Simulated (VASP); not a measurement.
Write the native input for VASP 6.6.1 that does the following.

```yaml
Task: single point
Functional: PBE
Potentials_or_basis: VASP PAW PBE potentials, release 64 (Mg, Cd, Te)
Cutoff: 520 eV
k_mesh: 6 × 6 × 4
Occupations: gaussian, width 0.05 eV
Spin: no spin polarisation
Dipole_correction: no
Further_INCAR_settings: ALGO = Normal; EDIFF = 1e-07; NBANDS = 21
```

The structure of MgCdTe2 lies in POSCAR:

```
MgCdTe2
1.0
    4.5911388921      0.0000000000      0.0000000000
    0.0000000000      4.5911388921      0.0000000000
    0.0000000000      0.0000000000      6.4563528315
Mg Cd Te
1 1 2
Direct
    0.5000000000      0.5000000000      0.5000000000
    0.0000000000      0.0000000000      0.0000000000
    0.0000000000      0.5000000000      0.2560865045
    0.5000000000      0.0000000000      0.7439134955
```

The cell comes from a database or a generator and needn't be the stable form of this composition.

The cell isn't the ideal one: mode 4 frozen in at +0.000 Å, equal normal strain along x, y and z -0.0125.

These files were run (other wordings do the same):

INCAR

```
SYSTEM = MgCdTe2
PREC = Accurate
ENCUT = 520
EDIFF = 1E-7
ISMEAR = 0
SIGMA = 0.05
LREAL = .False.
LASPH = .True.
NELM = 80
ALGO = Normal
ISIF = 2
LWAVE = .False.
LCHARG = .False.
GGA = PE
NBANDS = 21
```

KPOINTS

```
Automatic mesh
0
Gamma
  6 6 4
  0 0 0
```

Potentials or basis: VASP PAW PBE potentials, release 64 (Mg, Cd, Te).

The run is started by

```bash
$ cat potpaw_PBE.64/Mg/POTCAR potpaw_PBE.64/Cd/POTCAR potpaw_PBE.64/Te/POTCAR > POTCAR
$ mpirun -np 1 vasp_std > vasp.out
```

Results of the run:

```yaml
Pressure: 1.5 GPa
Largest_force: 0.040 eV/Å
Band_gap_on_the_k_mesh: 1.50 eV, direct
```

Caveat: spin-orbit coupling is left out, which moves the levels of the heavy elements.

It took 33 s on 1 thread of Intel(R) Xeon(R) 6975P-C (Granite Rapids), on a shared host, peak memory 0.29 GiB.
